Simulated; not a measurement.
Geometry optimisation: input, command and trajectory.

```yaml
crystal:
  lattice:
    - [3.259, 0.0, 0.0]
    - [0.0, 3.259, 0.0]
    - [0.0, 0.0, 3.259]
  atoms:
    - { symbol: Mg, position: [0.5, 0.5, 0.5] }
    - { symbol: Au, position: [0.0, 0.0, 0.0] }
basis:
  ecutwfc: 500
kpoints:
  mp_grid: { grid: [14, 14, 14] }
hamiltonian:
  xc: r2scan
scf:
  occupations: { method: gaussian, width: 0.1 }
output:
  forces: true
  stress: true
  eigenvalues: true
relax:
  adjacent_minimum: "off"
  f_tol: 0.005
  max_steps: 80
  cell: { stress_tol: 0.05 }
```

```bash
dft run input.yaml --threads 1 --pin off --max-ram 2560MiB --backend cpu --events-out ev --progress --plain --runs-dir out
```

The calculation used an electronic-structure code, DFT r2SCAN, scalar-relativistic, plane waves, PAW.

Of 4 frames 3 are shown, positions in Å and forces in eV/Å; the SCF threshold varies from step to step. Steps run on the plane waves of an earlier cell, with a Pulay correction in the pressure. The basis is chosen afresh for the last frame, the zero of the energies, and at times for earlier ones too; energy and pressure step there, also at an unchanged geometry.

```xyz
2
Lattice="3.2590 0.0000 0.0000 0.0000 3.2590 0.0000 0.0000 0.0000 3.2590" Properties=species:S:1:pos:R:3:forces:R:3 pbc="T T T" step=1 free_energy_over_end_meV_per_atom=0.66 pressure_GPa=1.08
Mg    1.6295    1.6295    1.6295    0.0000    0.0000    0.0000
Au    0.0000    0.0000    0.0000    0.0000    0.0000    0.0000
2
Lattice="3.2804 0.0000 0.0000 0.0000 3.2804 0.0000 0.0000 0.0000 3.2804" Properties=species:S:1:pos:R:3:forces:R:3 pbc="T T T" step=2 free_energy_over_end_meV_per_atom=0.45 pressure_GPa=-0.75
Mg    1.6402    1.6402    1.6402    0.0000    0.0000    0.0000
Au    0.0000    0.0000    0.0000    0.0000    0.0000    0.0000
2
Lattice="3.2715 0.0000 0.0000 0.0000 3.2715 0.0000 0.0000 0.0000 3.2715" Properties=species:S:1:pos:R:3:forces:R:3 pbc="T T T" step=4 free_energy_over_end_meV_per_atom=0.00 pressure_GPa=-0.02
Mg    1.6358    1.6358    1.6358    0.0000    0.0000    0.0000
Au    0.0000    0.0000    0.0000    0.0000    0.0000    0.0000
```

Time: 36 s on 1 thread of Arm Neoverse V1 (shared host), peak memory 0.43 GiB.

Spin–orbit coupling is left out, which can shift energies with elements as heavy as these.